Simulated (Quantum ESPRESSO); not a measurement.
# TiSe (P4/nmm) in Quantum ESPRESSO: reference runs

Reference runs on TiSe: the cell as given and a disturbed copy.

All numbers are computed with Quantum ESPRESSO 7.5; they aren't measurements. Logs are shortened: lines on timing, memory, paths and dates and some standing lists are left out, and cuts for length are marked.

## 1. Starting point

It takes space group P4/nmm (No. 129, tetragonal). The conventional cell has a = 4.178 Å, b = 4.178 Å, c = 5.984 Å, α = 90.00°, β = 90.00°, γ = 90.00°. Around Se (site symmetry 4mm) lie 4 Ti at 2.53 Å. Ti (site symmetry -4m2) has 4 Se at 2.53 Å as nearest neighbours.

The cell comes from a database or a generator and needn't be the stable form of this composition.

## 2. Single point, PBE

The input, pw.in:

```
&CONTROL
  calculation = 'scf'
  prefix = 'pwscf'
  outdir = './tmp'
  pseudo_dir = './pseudo'
  tprnfor = .true.
  tstress = .true.
  disk_io = 'nowf'
/
&SYSTEM
  ibrav = 0
  nat = 4
  ntyp = 2
  ecutwfc = 55
  ecutrho = 440
  nbnd = 26
  occupations = 'smearing'
  smearing = 'fd'
  degauss = 0.00367493
/
&ELECTRONS
  conv_thr = 8d-10
  electron_maxstep = 120
  mixing_beta = 0.5
/
ATOMIC_SPECIES
Se    78.9710 Se_pbe_v1.uspp.F.UPF
Ti    47.8670 ti_pbe_v1.4.uspp.F.UPF
CELL_PARAMETERS angstrom
   4.1783570000    0.0000000000    0.0000000000
   0.0000000000    4.1783570000    0.0000000000
   0.0000000000    0.0000000000    5.9844230000
ATOMIC_POSITIONS crystal
Se     0.0000000000    0.5000000000    0.7605560000
Se     0.5000000000    0.0000000000    0.2394440000
Ti     0.0000000000    0.0000000000    0.0000000000
Ti     0.5000000000    0.5000000000    0.0000000000
K_POINTS automatic
7 7 5 0 0 0
```

Potentials or basis: SSSP 1.3 efficiency PBE.

Started as:

```sh
$ OMP_NUM_THREADS=1 pw.x -in pw.in > pw.out
```

pw.out:

```text
This program is part of the open-source Quantum ESPRESSO suite
     for quantum simulation of materials; please cite
         "P. Giannozzi et al., J. Phys.:Condens. Matter 21 395502 (2009);
         "P. Giannozzi et al., J. Phys.:Condens. Matter 29 465901 (2017);
         "P. Giannozzi et al., J. Chem. Phys. 152 154105 (2020);
     in publications or presentations arising from this work. More details at

     Message from routine setup:
     using ibrav=0 with symmetry is DISCOURAGED, use correct ibrav instead

     G-vector sticks info
     --------------------
     sticks:   dense  smooth     PW     G-vecs:    dense   smooth      PW
     Sum        2185    1093    305               109787    38945    5973

     Using Slab Decomposition

     bravais-lattice index     =            0
     lattice parameter (alat)  =       7.8960  a.u.
     unit-cell volume          =     705.0663 (a.u.)^3
     number of atoms/cell      =            4
     number of atomic types    =            2
     number of electrons       =        36.00
     number of Kohn-Sham states=           26
     kinetic-energy cutoff     =      55.0000  Ry
     charge density cutoff     =     440.0000  Ry
     scf convergence threshold =      8.0E-10
     mixing beta               =       0.5000
     number of iterations used =            8  plain     mixing
     Exchange-correlation=  SLA  PW   PBX  PBC
                           (   1   4   3   4   0   0   0)

     celldm(1)=   7.895950  celldm(2)=   0.000000  celldm(3)=   0.000000
     celldm(4)=   0.000000  celldm(5)=   0.000000  celldm(6)=   0.000000

     crystal axes: (cart. coord. in units of alat)
               a(1) = (   1.000000   0.000000   0.000000 )
               a(2) = (   0.000000   1.000000   0.000000 )
               a(3) = (   0.000000   0.000000   1.432243 )

     reciprocal axes: (cart. coord. in units 2 pi/alat)
               b(1) = (  1.000000  0.000000  0.000000 )
               b(2) = (  0.000000  1.000000  0.000000 )
               b(3) = (  0.000000  0.000000  0.698205 )

     PseudoPot. # 1 for Se read from file:
     Se_pbe_v1.uspp.F.UPF
     Pseudo is Ultrasoft + core correction, Zval =  6.0
     Generated by new atomic code, or converted to UPF format
     Using radial grid of  877 points,  6 beta functions with:
                l(1) =   0
                l(2) =   0
                l(3) =   1
                l(4) =   1
                l(5) =   2
                l(6) =   2
     Q(r) pseudized with  8 coefficients,  rinner =    1.300   1.300   1.300
                                                       1.300   1.300

     PseudoPot. # 2 for Ti read from file:
     ti_pbe_v1.4.uspp.F.UPF
     Pseudo is Ultrasoft + core correction, Zval = 12.0
     Generated by new atomic code, or converted to UPF format
     Using radial grid of  851 points,  6 beta functions with:
                l(1) =   0
                l(2) =   0
                l(3) =   1
                l(4) =   1
                l(5) =   2
                l(6) =   2
     Q(r) pseudized with  6 coefficients,  rinner =    1.000   1.000   1.000
                                                       1.000   1.000

     atomic species   valence    mass     pseudopotential
     Se                6.00    78.97100     Se( 1.00)
     Ti               12.00    47.86700     Ti( 1.00)

     16 Sym. Ops., with inversion, found ( 8 have fractional translation)

   Cartesian axes

     site n.     atom                  positions (alat units)
         1        Se     tau(   1) = (   0.0000000   0.5000000   1.0893011  )
         2        Se     tau(   2) = (   0.5000000   0.0000000   0.3429420  )
         3        Ti     tau(   3) = (   0.0000000   0.0000000   0.0000000  )
         4        Ti     tau(   4) = (   0.5000000   0.5000000   0.0000000  )

     number of k points=    30  Fermi-Dirac smearing, width (Ry)=  0.0037
                       cart. coord. in units 2pi/alat
        k(    1) = (   0.0000000   0.0000000   0.0000000), wk =   0.0081633
        k(    2) = (   0.0000000   0.0000000   0.1396411), wk =   0.0163265
        k(    3) = (   0.0000000   0.0000000   0.2792822), wk =   0.0163265
        k(    4) = (   0.0000000   0.1428571   0.0000000), wk =   0.0326531
        k(    5) = (   0.0000000   0.1428571   0.1396411), wk =   0.0653061
        k(    6) = (   0.0000000   0.1428571   0.2792822), wk =   0.0653061
[... 22 lines left out ...]
        k(   29) = (   0.4285714   0.4285714   0.1396411), wk =   0.0653061
        k(   30) = (   0.4285714   0.4285714   0.2792822), wk =   0.0653061

     Dense  grid:   109787 G-vectors     FFT dimensions: (  54,  54,  75)

     Smooth grid:    38945 G-vectors     FFT dimensions: (  40,  40,  54)

     Check: negative core charge=   -0.000001

     Initial potential from superposition of free atoms

     starting charge      33.9998, renormalised to      36.0000

     negative rho (up, down):  2.341E-03 0.000E+00
     Starting wfcs are   28 randomized atomic wfcs

     Self-consistent Calculation

     iteration #  1     ecut=    55.00 Ry     beta= 0.50
     Davidson diagonalization with overlap
     ethr =  1.00E-02,  avg # of iterations =  3.0

     Threshold (ethr) on eigenvalues was too large:
     Diagonalizing with lowered threshold

     Davidson diagonalization with overlap
     ethr =  9.93E-04,  avg # of iterations =  1.5

     negative rho (up, down):  1.778E-03 0.000E+00

     total energy              =    -325.86984819 Ry
     estimated scf accuracy    <       0.39226994 Ry

     iteration #  2     ecut=    55.00 Ry     beta= 0.50
     Davidson diagonalization with overlap
     ethr =  1.09E-03,  avg # of iterations =  2.0

     negative rho (up, down):  1.272E-03 0.000E+00

     total energy              =    -325.94307618 Ry
     estimated scf accuracy    <       0.02547012 Ry

     iteration #  3     ecut=    55.00 Ry     beta= 0.50
     Davidson diagonalization with overlap
     ethr =  7.08E-05,  avg # of iterations =  4.2

     negative rho (up, down):  1.210E-03 0.000E+00

     total energy              =    -325.94734364 Ry
     estimated scf accuracy    <       0.03616319 Ry

     iteration #  4     ecut=    55.00 Ry     beta= 0.50
     Davidson diagonalization with overlap
     ethr =  7.08E-05,  avg # of iterations =  2.4

     negative rho (up, down):  1.101E-03 0.000E+00

     total energy              =    -325.95300480 Ry
     estimated scf accuracy    <       0.00133048 Ry

     iteration #  5     ecut=    55.00 Ry     beta= 0.50
     Davidson diagonalization with overlap
     c_bands:  1 eigenvalues not converged
     ethr =  3.70E-06,  avg # of iterations =  5.1

     negative rho (up, down):  1.090E-03 0.000E+00

     total energy              =    -325.95314847 Ry
     estimated scf accuracy    <       0.00051260 Ry

     iteration #  6     ecut=    55.00 Ry     beta= 0.50
     Davidson diagonalization with overlap
     ethr =  1.42E-06,  avg # of iterations =  2.8

     negative rho (up, down):  1.083E-03 0.000E+00

     total energy              =    -325.95325083 Ry
     estimated scf accuracy    <       0.00000653 Ry

     iteration #  7     ecut=    55.00 Ry     beta= 0.50
     Davidson diagonalization with overlap
     ethr =  1.81E-08,  avg # of iterations =  6.6

     negative rho (up, down):  1.083E-03 0.000E+00

     total energy              =    -325.95326189 Ry
     estimated scf accuracy    <       0.00000162 Ry

     iteration #  8     ecut=    55.00 Ry     beta= 0.50
     Davidson diagonalization with overlap
     ethr =  4.50E-09,  avg # of iterations =  2.9

     negative rho (up, down):  1.083E-03 0.000E+00

     total energy              =    -325.95326229 Ry
     estimated scf accuracy    <       0.00000006 Ry

     iteration #  9     ecut=    55.00 Ry     beta= 0.50
     Davidson diagonalization with overlap
     ethr =  1.74E-10,  avg # of iterations =  5.7

     negative rho (up, down):  1.083E-03 0.000E+00

     total energy              =    -325.95326235 Ry
     estimated scf accuracy    <          4.2E-09 Ry

     iteration # 10     ecut=    55.00 Ry     beta= 0.50
     Davidson diagonalization with overlap
     ethr =  1.17E-11,  avg # of iterations =  4.6

     negative rho (up, down):  1.083E-03 0.000E+00

     total energy              =    -325.95326235 Ry
     estimated scf accuracy    <          2.4E-09 Ry

     iteration # 11     ecut=    55.00 Ry     beta= 0.50
     Davidson diagonalization with overlap
     ethr =  6.68E-12,  avg # of iterations =  2.3

     negative rho (up, down):  1.083E-03 0.000E+00

     End of self-consistent calculation

          k = 0.0000 0.0000 0.0000 (  4855 PWs)   bands (ev):

   -50.3070 -50.2365 -26.7852 -26.7000 -26.6271 -26.6271 -26.3430 -26.3430
    -7.1836  -6.5535   1.8522   2.9941   3.0492   3.0492   3.5190   3.5190
     5.5614   7.6212   7.6989   7.9627   8.2962   8.6339   8.6339   9.0592
     9.9485  10.0515

          k = 0.0000 0.0000 0.1396 (  4871 PWs)   bands (ev):

   -50.3070 -50.2365 -26.7852 -26.7000 -26.6271 -26.6271 -26.3430 -26.3430
    -7.1452  -6.5969   1.9264   2.8440   2.9922   2.9922   3.5864   3.5864
     5.5622   7.5364   7.6632   7.9971   8.6551   8.6551   8.9062   9.0574
     9.8697   9.8697

          k = 0.0000 0.0000 0.2793 (  4874 PWs)   bands (ev):

   -50.3070 -50.2365 -26.7852 -26.7000 -26.6271 -26.6271 -26.3430 -26.3430
    -7.0654  -6.6848   2.1424   2.5107   2.9205   2.9205   3.6749   3.6749
     5.5635   7.4186   7.7351   8.1915   8.6964   8.6964   9.0539   9.7387
     9.7387  10.0520

          k = 0.0000 0.1429 0.0000 (  4861 PWs)   bands (ev):

   -50.3035 -50.2400 -26.7807 -26.7038 -26.6158 -26.6132 -26.3601 -26.3573
    -7.1201  -6.5499   1.9833   2.8619   3.0610   3.0753   3.3034   3.5042
     5.6922   7.3784   7.6595   7.7412   8.5029   8.6925   8.7505   9.0291
     9.8451   9.8958

          k = 0.0000 0.1429 0.1396 (  4862 PWs)   bands (ev):

   -50.3035 -50.2400 -26.7808 -26.7038 -26.6158 -26.6132 -26.3601 -26.3573
    -7.0845  -6.5889   2.0245   2.6973   3.0236   3.0497   3.3952   3.5636
     5.6915   7.3886   7.6242   7.8172   8.5190   8.7408   8.8180   9.3464
     9.7943   9.8500

          k = 0.0000 0.1429 0.2793 (  4850 PWs)   bands (ev):

   -50.3035 -50.2400 -26.7808 -26.7039 -26.6158 -26.6132 -26.3601 -26.3573
    -7.0106  -6.6683   2.1641   2.4142   2.9584   3.0135   3.5079   3.6416
     5.6904   7.4201   7.6160   7.9156   8.5490   8.7258   8.9639   9.6758
     9.7210   9.9094

          k = 0.0000 0.2857 0.0000 (  4875 PWs)   bands (ev):

   -50.2935 -50.2496 -26.7683 -26.7149 -26.5829 -26.5742 -26.4063 -26.3971
    -6.9573  -6.5586   2.2613   2.6007   2.7576   3.1492   3.2713   3.4549
     6.0716   6.9330   7.5250   7.7506   8.0648   8.1258   9.1350   9.3907
     9.5420   9.7521

          k = 0.0000 0.2857 0.1396 (  4864 PWs)   bands (ev):

   -50.2935 -50.2496 -26.7683 -26.7149 -26.5829 -26.5742 -26.4063 -26.3971
    -6.9306  -6.5849   2.1348   2.4608   2.9651   3.1126   3.3321   3.4935
     6.0678   6.9965   7.4969   7.7724   8.0684   8.1189   9.1747   9.5695
     9.5725   9.7525

          k = 0.0000 0.2857 0.2793 (  4862 PWs)   bands (ev):

   -50.2935 -50.2496 -26.7684 -26.7149 -26.5829 -26.5742 -26.4063 -26.3971
    -6.8754  -6.6397   2.0094   2.2995   3.0656   3.2159   3.3714   3.5437
     6.0616   7.1441   7.4004   7.8159   8.0747   8.1048   9.2930   9.5411
     9.6435   9.7218

          k = 0.0000 0.4286 0.0000 (  4872 PWs)   bands (ev):

   -50.2793 -50.2636 -26.7506 -26.7315 -26.5314 -26.5176 -26.4685 -26.4544
    -6.7662  -6.6227   2.2144   2.3436   2.9317   3.2559   3.2621   3.3676
     6.6596   6.9124   7.2716   7.3763   7.5880   7.6043   9.2180   9.3861
     9.4637   9.5739
[... 94 lines left out ...]
   -50.2850 -50.2576 -26.7574 -26.7237 -26.6619 -26.5539 -26.4357 -26.3237
    -6.7216  -6.5759   1.9109   2.5217   2.7160   3.0752   3.4859   3.6565
     6.1135   6.6319   7.0950   7.1829   8.0854   8.1678   8.8375   8.8718
     9.5737   9.8070

          k = 0.2857 0.4286 0.0000 (  4846 PWs)   bands (ev):

   -50.2760 -50.2663 -26.7459 -26.7337 -26.6574 -26.6191 -26.3737 -26.3336
    -6.6338  -6.5431   1.8695   1.9890   3.3592   3.3899   3.4093   3.6255
     6.1912   6.2143   6.7556   6.7689   7.9598   8.0817   8.7013   8.8756
     9.5085   9.6439

          k = 0.2857 0.4286 0.1396 (  4848 PWs)   bands (ev):

   -50.2760 -50.2663 -26.7459 -26.7338 -26.6574 -26.6191 -26.3737 -26.3336
    -6.6267  -6.5485   1.8811   2.0322   3.1317   3.2649   3.5864   3.6569
     6.2038   6.2870   6.8022   6.8138   7.9579   8.0774   8.6548   8.7675
     9.5700   9.7006

          k = 0.2857 0.4286 0.2793 (  4855 PWs)   bands (ev):

   -50.2760 -50.2663 -26.7459 -26.7338 -26.6574 -26.6191 -26.3737 -26.3336
    -6.6122  -6.5604   1.9003   2.1118   2.9759   3.0889   3.6452   3.6847
     6.2417   6.3966   6.8768   6.8846   7.9539   8.0725   8.5887   8.6110
     9.6450   9.7576

          k = 0.4286 0.4286 0.0000 (  4862 PWs)   bands (ev):

   -50.2727 -50.2692 -26.7412 -26.7368 -26.6819 -26.6684 -26.3274 -26.3130
    -6.5439  -6.5113   1.7148   1.7611   3.4469   3.4491   3.7108   3.8266
     6.0252   6.0675   6.4123   6.4289   8.0710   8.2971   8.2987   8.5335
     9.5995   9.6653

          k = 0.4286 0.4286 0.1396 (  4854 PWs)   bands (ev):

   -50.2727 -50.2692 -26.7412 -26.7368 -26.6819 -26.6684 -26.3274 -26.3130
    -6.5414  -6.5133   1.7705   1.8303   3.2783   3.3247   3.7414   3.7869
     6.0810   6.1263   6.4778   6.4924   8.0405   8.2237   8.2963   8.4643
     9.6442   9.7100

          k = 0.4286 0.4286 0.2793 (  4856 PWs)   bands (ev):

   -50.2727 -50.2692 -26.7412 -26.7368 -26.6819 -26.6684 -26.3274 -26.3130
    -6.5361  -6.5178   1.8781   1.9683   3.0488   3.1059   3.7246   3.7333
     6.1668   6.2204   6.5849   6.5964   7.9737   8.1057   8.2954   8.3812
     9.7003   9.7659

     the Fermi energy is     6.8824 ev

!    total energy              =    -325.95326235 Ry
     estimated scf accuracy    <          2.7E-11 Ry
     smearing contrib. (-TS)   =      -0.00235997 Ry
     internal energy E=F+TS    =    -325.95090239 Ry

     The total energy is F=E-TS. E is the sum of the following terms:
     one-electron contribution =    -198.46168857 Ry
     hartree contribution      =     107.28237921 Ry
     xc contribution           =     -95.64027933 Ry
     ewald contribution        =    -139.13131369 Ry

     convergence has been achieved in  11 iterations

     negative rho (up, down):  1.083E-03 0.000E+00

     Forces acting on atoms (cartesian axes, Ry/au):

     atom    1 type  1   force =     0.00000000    0.00000000   -0.00007061
     atom    2 type  1   force =     0.00000000    0.00000000    0.00007061
     atom    3 type  2   force =     0.00000000    0.00000000    0.00000000
     atom    4 type  2   force =     0.00000000    0.00000000    0.00000000

     Total force =     0.000100     Total SCF correction =     0.000001

     Computing stress (Cartesian axis) and pressure

     negative rho (up, down):  1.083E-03 0.000E+00
          total   stress  (Ry/bohr**3)                   (kbar)     P=       -1.39
  -0.00001534   0.00000000   0.00000000           -2.26        0.00        0.00
   0.00000000  -0.00001534   0.00000000            0.00       -2.26        0.00
   0.00000000   0.00000000   0.00000228            0.00        0.00        0.34

=------------------------------------------------------------------------------=
   JOB DONE.
=------------------------------------------------------------------------------=
```

Wall time 95 s (1 thread of Arm Neoverse V2, shared host); peak memory 0.47 GiB.

What came out:

```
Free energy            : -4434.8201 eV
Pressure               : -0.1 GPa
Band gap on the k mesh : none (metal or under the smearing width)
```

Stress tensor (GPa, compression positive):
```
-0.23  0.00  0.00
 0.00 -0.23  0.00
 0.00  0.00  0.03
```

Caveat: this functional lacks dispersion, which binds the layers, so the pressure and a relaxed spacing across them are unreliable.

(Part 1 of 2 ends here.)
